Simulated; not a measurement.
The system is TaTiCN.

```xyz
4
Lattice="1.5466 0.8929 5.0848 -1.5466 0.8929 5.0848 0.0000 -1.7858 5.0848" Properties=species:S:1:pos:R:3 pbc="T T T"
Ta    0.0000    0.0000   11.3941
Ti    0.0000    0.0000    3.8806
N     0.0000    0.0000    7.6380
C     0.0000    0.0000   15.2231
```

The cell comes from a database or a generator and needn't be the stable form of this composition.

Base run:

* Program: an electronic-structure code
* Functional: PBEsol
* Potentials or basis: all-electron LAPW, inner shells corrected to Dirac's equation
* Cutoff: 322 eV (chosen from the basis error)
* Basis error allowed: 0.002 eV/atom
* k mesh: 10 × 10 × 10
* Occupations: fermi-dirac, width 0.05 eV
* Spin: no spin polarisation

Its results: pressure -8.9 GPa; largest force 0.109 eV/Å.

Q: The run is repeated on the same cell with these changes: potentials or basis from all-electron LAPW, inner shells corrected to Dirac's equation to all-electron LAPW, non-relativistic. What comes out?

A: Pressure -0.4 GPa; largest force 0.788 eV/Å.

Caveats: relativity is left out, which matters for the heavier elements (some runs).

The runs don't all hold the same shells in valence.

Time and hardware: two timed runs behind this (PBEsol band structure; inputs of 4 atoms) needed 96 s of wall time each, on 2 threads of Arm Neoverse V1. Launch command: `dft run input.yaml --threads 2 --pin off --max-ram 8192MiB --backend cpu --events-out ev --progress --plain --runs-dir out`. The hosts were shared, and the program was a development build.
